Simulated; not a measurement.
Calculated core-electron binding energies for TlF

Cell: a Materials Project structure (computed, not necessarily an observed phase), taken as it stands, repeated to a supercell; a hole's nearest image is 7.5 Å away.

Space group Pbcm (No. 57); a = 6.1360, b = 5.5613, c = 5.0440 Å.

```csv
site,Wyckoff,site symmetry,x,y,z
Tl1,4d,..m,0.2561,0.0110,0.2500
F9,4d,..m,0.8629,0.0792,0.2500
```

One atom of each set is listed; the run and its k-mesh use a cell of 16 atoms with edges of 7.51, 7.94, 8.28 Å.

The numbers come from a DFT calculation (PBE, plane waves and PAW, scalar-relativistic, 420 eV cutoff, Γ-centred 3×3×3 k-points, fixed occupations).

Each value is a total-energy difference between the cell with one core hole and the ground state (ΔSCF), counted from the top of the valence band. The cell with the hole is spin-polarised, as the shell with the hole is left with one unpaired spin. The periodic images are corrected with the calculated ε∞ = 4.33, 4.38, 4.49.

Task: What binding energies does the calculation give for Tl 4f, F 1s?

Result: 

```json
{"line": "Tl 4f", "atom": "1", "first shell": "4 F at 2.44–2.67 Å; also 1 F at 3.24 Å", "E_B (eV)": "117.3", "j = l + ½ / j = l − ½ (eV)": "115.4 / 119.8"}
{"line": "F 1s", "atom": "9", "first shell": "4 Tl at 2.44–2.67 Å; also 1 Tl at 3.24 Å", "E_B (eV)": "680.3", "j = l + ½ / j = l − ½ (eV)": "–"}
```

For p, d and f shells E_B is the weighted mean of the two lines, whose splitting comes from the free atom's Dirac orbitals.

The program doubts some values: the cell is too small to check the potential alignment. Absolute PBE values can be off by an eV or more, and the 3d and 4f lines of heavy atoms by several eV. Multiplets, satellites and widths aren't calculated.

The run behind this (16 atoms in its input) took 3.7 min (wall time) on one thread of Arm Neoverse V2. Launch command: `dft run input.yaml --threads 1 --pin off --max-ram 3072MiB --backend cpu --events-out ev --progress --plain --runs-dir out`. The host was shared, so the time is rough. The program was a development build.
